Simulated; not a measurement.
A (100) slab of Ti6O (P-31m (No. 162)), 9 planes, outer planes Ti (top) and Ti (bottom), with 21 atoms (Ti18O3) in a surface cell of A = 24.292 Å², as cut from the bulk:

```yaml
crystal:
  lattice:
    - [4.74921, 0.00000, 0.00000]
    - [0.00000, 5.11489, 0.00000]
    - [0.00000, 0.00000, 26.79290]
  atoms:
    - { symbol: Ti, position: [0.73973, 0.33443, 0.27992] }
    - { symbol: Ti, position: [0.26027, 0.66557, 0.27992] }
    - { symbol: Ti, position: [0.73973, 0.83114, 0.33467] }
    - { symbol: Ti, position: [0.26027, 0.16886, 0.33467] }
    - { symbol: O, position: [0.00000, 0.50000, 0.33467] }
    - { symbol: Ti, position: [0.73973, 0.33443, 0.38942] }
    - { symbol: Ti, position: [0.26027, 0.66557, 0.38942] }
    - { symbol: Ti, position: [0.73973, 0.83443, 0.44525] }
    - { symbol: Ti, position: [0.26027, 0.16557, 0.44525] }
    - { symbol: Ti, position: [0.73973, 0.33114, 0.50000] }
    - { symbol: Ti, position: [0.26027, 0.66886, 0.50000] }
    - { symbol: O, position: [0.00000, 0.00000, 0.50000] }
    - { symbol: Ti, position: [0.73973, 0.83443, 0.55475] }
    - { symbol: Ti, position: [0.26027, 0.16557, 0.55475] }
    - { symbol: Ti, position: [0.73973, 0.33443, 0.61058] }
    - { symbol: Ti, position: [0.26027, 0.66557, 0.61058] }
    - { symbol: Ti, position: [0.73973, 0.83114, 0.66533] }
    - { symbol: Ti, position: [0.26027, 0.16886, 0.66533] }
    - { symbol: O, position: [0.00000, 0.50000, 0.66533] }
    - { symbol: Ti, position: [0.73973, 0.33443, 0.72008] }
    - { symbol: Ti, position: [0.26027, 0.66557, 0.72008] }
```

The calculation used DFT PBE, scalar-relativistic, plane waves, PAW. Cutoff 420 eV; k points 7×7×1 on the computed 21-atom cell (Γ-centred); Gaussian smearing, width 0.10 eV; no spin polarisation. The cell repeats along c with a dipole correction in the vacuum.

Against the same 21 atoms in the bulk, the slab as cut lies 6.630 eV higher and the relaxed slab 6.003 eV higher.

Problem. Work out the surface energy before and after relaxation.

Solution. The slab has two faces, so γ = (E_slab − N·E_bulk)/(2A), the mean of both. As cut: 6.630/(2 × 24.292) = 0.1365 eV/Å², and 1 eV/Å² = 16.02 J/m², so γ = 2.19 J/m². Relaxed: 6.003/(2 × 24.292) = 0.1236 eV/Å² = 1.98 J/m². Relaxation recovers 9 % of the cost of cutting.

Problem. What is the ideal work of this cut, per area?

Solution. Griffith's ideal work is 2γ: 4.37 J/m² if the new faces stay rigid, 3.96 J/m² if they relax. Other cuts parallel to this plane can cost less. One thickness was run, 9 planes, so γ can still shift with it.

Spin polarisation was left out, and a magnetic state may lie lower.

Wall times, where recorded: PBE single point (2 runs, 7 to 21 atoms), 31 to 53 s each on 2 to 4 threads; PBE cell relaxation (7 atoms), 88 s on 2 threads; PBE relaxation (21 atoms), 4.3 min on 4 threads. They ran on Intel Xeon 6975P-C (Granite Rapids) or Intel Xeon Platinum 8488C (Sapphire Rapids). Launch command of the longest: `dft run input.yaml --threads 4 --pin off --max-ram 10240MiB --backend cpu --events-out ev --progress --plain --runs-dir out`. This isn't a like-for-like benchmark. The hosts were shared with other jobs. The program was a development build.
